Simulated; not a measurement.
**Relaxation of SnSb**

Computed with DFT PBE, scalar-relativistic, plane waves, PAW. Settings: 420 eV cutoff, 12×12×12 k-mesh, Gaussian smearing of 0.10 eV, no spin polarisation.

What was changed: relaxed at 2 GPa.

A cell with an odd number of electrons and no spin polarisation is a metal by construction and may be lower with spin.

Input:

```yaml
crystal:
  lattice:
    - [0.0, 3.0749478585, 3.0749478585]
    - [3.0749478585, 0.0, 3.0749478585]
    - [3.0749478585, 3.0749478585, 0.0]
  atoms:
    - { symbol: Sn, position: [0.0, 0.0, 0.0] }
    - { symbol: Sb, position: [0.5, 0.5, 0.5] }
basis:
  ecutwfc: 420
kpoints:
  mp_grid: { grid: [12, 12, 12] }
hamiltonian:
  xc: pbe
scf:
  occupations: { method: gaussian, width: 0.1 }
output:
  forces: true
  stress: true
  eigenvalues: true
relax:
  adjacent_minimum: "off"
  f_tol: 0.008
  max_steps: 50
  cell: { stress_tol: 0.08, p_target: 2.0 }
```

F is the free energy. Steps run on the plane waves of an earlier cell, but the last one, and at times one on the way, on a freshly chosen basis, so a repeated geometry can differ a little in energy. The relaxation lowers the enthalpy F + PV at the target pressure, so F itself can rise.

Steps:

| step | F − F(1) (eV) | largest force component (eV/Å) | V (Å³/atom) | P (GPa) |
| --- | --- | --- | --- | --- |
| 1 | 0.0000 | 0.000 | 29.075 | 1.00 |
| 2 | 0.0184 | 0.000 | 28.258 | 2.71 |
| 3 | 0.0087 | 0.000 | 28.593 | 1.98 |
| 4 | 0.0089 | 0.000 | 28.593 | 1.98 |

Relaxed structure:

```yaml
crystal:
  lattice:
    - [0.00000, 3.05786, 3.05786]
    - [3.05786, 0.00000, 3.05786]
    - [3.05786, 3.05786, 0.00000]
  atoms:
    - { symbol: Sn, position: [0.00000, 0.00000, 0.00000] }
    - { symbol: Sb, position: [0.50000, 0.50000, 0.50000] }
```

It takes space group Fm-3m (No. 225, cubic). The conventional cell has a = 6.116 Å, b = 6.116 Å, c = 6.116 Å, α = 90.00°, β = 90.00°, γ = 90.00°. Around Sn (site symmetry m-3m) lie 6 Sb at 3.06 Å. Sb (site symmetry m-3m) has 6 Sn at 3.06 Å as nearest neighbours.

The run converged. The run took roughly 13 core-seconds.